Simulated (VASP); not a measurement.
# What a plain VASP input misses: relaxation of the cell

Plain means here: the program's defaults. The error is the difference from a run with the tightest settings of the same material.

| Material | Functional | Tolerance | Cell volume: error | Lattice lengths: error | Shortest distances from each atom, periodic images included: error (Å) | Worst error over its tolerance |
|---|---|---|---|---|---|---|
| GaN (F-43m) | r2SCAN | cell volume within 0.2 %; lattice lengths within 0.1 %; shortest distances from each atom, periodic images included within 0.005 Å | 2.4 % | 0.79 % | 0.0155 | 12 |
| PbTe (Fm-3m) | PBE | cell volume within 0.2 %; lattice lengths within 0.1 %; shortest distances from each atom, periodic images included within 0.005 Å | 1.5 % | 0.52 % | 0.0170 | 7.7 |
| SiC (F-43m) | PBE | cell volume within 0.2 %; lattice lengths within 0.1 %; shortest distances from each atom, periodic images included within 0.005 Å | 0.42 % | 0.14 % | 0.0027 | 2.1 |
| MgO (Fm-3m) | r2SCAN | cell volume within 1 %; lattice lengths within 0.4 %; shortest distances from each atom, periodic images included within 0.02 Å | 2.5 % | 0.85 % | 0.018 | 2.5 |
| KI (Fm-3m) | revPBE | cell volume within 1 %; lattice lengths within 0.4 %; shortest distances from each atom, periodic images included within 0.02 Å | 0.42 % | 0.14 % | 0.005 | 0.42 |
| Pd (Fm-3m) | revPBE | cell volume within 1 %; lattice lengths within 0.4 %; shortest distances from each atom, periodic images included within 0.02 Å | 2.6 % | 0.86 % | 0.024 | 2.6 |
| BaZrO₃ (Pm-3m) | PBEsol | cell volume within 1 %; lattice lengths within 0.4 %; shortest distances from each atom, periodic images included within 0.02 Å | 2.1 % | 0.7 % | 0.021 | 2.1 |
| AlP (F-43m) | PBEsol | cell volume within 1 %; lattice lengths within 0.4 %; shortest distances from each atom, periodic images included within 0.02 Å | 0.11 % | 0.038 % | 0.001 | 0.11 |

6 of the 8 plain inputs miss the tolerance; the largest miss is GaN (F-43m), at 12 times it.

Wall time of the runs: PBE relaxation (2 runs, 2 atoms), 12 to 22 min each on one MPI rank; revPBE relaxation (2 runs), 12 to 24 min each on one MPI rank; PBEsol relaxation (2 runs, 2 to 5 atoms), 3.4 to 36 min each on 1 to 2 MPI ranks; r2SCAN relaxation (2 runs, 2 atoms), 33 to 41 min each on one MPI rank. They ran on various AMD EPYC and Intel Xeon processors. Launch command of the longest: `mpirun -np 1 vasp_std > vasp.out`. This isn't a like-for-like benchmark. The hosts were shared with other jobs, which can slow a run.
